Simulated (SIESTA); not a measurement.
Y:

```
Y
1.0
     0.00000    2.55199    2.55199
     2.55199    0.00000    2.55199
     2.55199    2.55199    0.00000
Y
1
Cartesian
  0.0000 0.0000 0.0000
```

This isn't the form of Y at room conditions, which is hcp.

- Program: SIESTA 5.4.2
- Task: relaxation of cell and atoms
- Functional: LDA
- Potentials or basis: SPMS 1.0 NC or PseudoDojo by element (PBE files)
- Basis: SZ (energy shift 0.005 Ry)
- Grid cutoff: 800 Ry
- Energy shift: 0.005 Ry
- k mesh: 7 × 7 × 7
- Occupations: fermi-dirac, width 0.05 eV
- Spin: no spin polarisation

At the start: pressure -15.6 GPa; volume 33.24 Å³/atom.

Where does the relaxation end?

Over 10 steps the energy falls by 534.7 meV/atom and the volume is 24.47 Å³/atom (-26.4 %); space group Fm-3m (No. 225, to 0.05 Å).

The path:
```tsv
step	energy change (eV)	largest force (eV/Å)	pressure (GPa)	volume (Å³)
1	0.0000	0.0000	-15.57	33.24
2	-0.0255	0.0000	-15.38	32.98
3	-0.4471	0.0000	11.82	21.73
4	-0.4490	0.0000	-8.10	27.48
5	-0.5051	0.0000	6.59	22.79
6	-0.5195	0.0000	-3.60	25.63
7	-0.5331	0.0000	1.68	23.99
8	-0.5341	0.0000	-0.63	24.65
9	-0.5348	0.0000	0.15	24.42
10	-0.5347	0.0000	-0.03	24.47
```

Final structure:
```
Y
1.0
     0.00000    2.30434    2.30434
     2.30434    0.00000    2.30434
     2.30434    2.30434    0.00000
Y
1
Direct
  0.00000 0.00000 0.00000
```

Caveat: the basis has no polarisation orbitals; short orbitals over semicore shells can move pressures by several GPa; the volume moved by over 15 %; the potentials were made for another functional, which shifts forces and pressure; the basis of atomic orbitals isn't converged, which shifts pressures, moduli and gaps.

Run time: the LDA cell relaxation behind this needed 72 s of wall time on one thread of Arm Neoverse V1. Command: `siesta Y.fdf > Y.out 2>&1`. The host was shared with other jobs.
